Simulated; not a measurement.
## Pressure against volume: EuSe

```cif
data_structure
_symmetry_space_group_name_H-M 'P 1'
_symmetry_Int_Tables_number 1
_cell_length_a 4.3337
_cell_length_b 4.3337
_cell_length_c 4.3337
_cell_angle_alpha 60.000
_cell_angle_beta 60.000
_cell_angle_gamma 60.000
_cell_volume 57.55
loop_
_atom_site_label
_atom_site_type_symbol
_atom_site_fract_x
_atom_site_fract_y
_atom_site_fract_z
_atom_site_occupancy
Eu1 Eu 0.00000 0.00000 0.00000 1
Se1 Se 0.50000 0.50000 0.50000 1
```

The runs use the primitive cell with vectors (0.000, 3.064, 3.064), (3.064, 0.000, 3.064), (3.064, 3.064, 0.000) Å, to which the k mesh refers.

The cell is the one relaxed in the Materials Project (mp-21009), not relaxed further here; entries there can be hypothetical.

Semilocal functionals without a Hubbard term describe localised f shells poorly; where the shell is localised, the real material differs.

Other magnetic orders may lie lower; this is the state that the run reached.

Spin–orbit coupling is left out, though it moves levels of the heavy atoms by tenths of an eV or more.

All numbers are computed: DFT, PBEsol, all-electron LAPW, scalar-relativistic; DFT, PBEsol, PAW with the program's default frozen-core files, scalar-relativistic.

For LAPW: a Γ-centred 9×9×9 k mesh, Fermi–Dirac smearing of 0.03 eV, basis error target 1 meV/atom, spin-polarised from start moments Eu1 7 μB. PAW takes a cutoff of 420 eV at this cell (files made with PBE, cores remade for this functional). The runs share mesh, smearing and spin set-up. Plane-wave (PAW) pressures include the program's estimate of the Pulay term.

The cell above is scaled evenly, with fractional coordinates and shape held.

```csv
V/V(cell),V (Å³/atom),"P, LAPW (GPa)","P, PAW (GPa)","moment, LAPW (μB)","free energy over the lowest listed, PAW (meV/atom)"
0.9600,27.624,-1.53,-1.64,6.98,0.0
0.9800,28.200,-2.40,-2.50,6.98,7.5
1.0000,28.776,-3.18,-3.27,6.98,17.9
1.0200,29.351,-3.86,-3.95,6.99,30.8
1.0400,29.927,-4.45,-4.54,6.99,46.1
```

Cost: 10 timed runs behind this (inputs of 2 atoms) needed 5.8 to 33 s of wall time each (median 17 s), on one thread of AMD EPYC 9R45 (Zen 5). Launch command: `dft run input.yaml --threads 1 --pin off --max-ram 3072MiB --backend cpu --events-out ev --progress --plain --runs-dir out`. The hosts were shared, and the program was a development build.
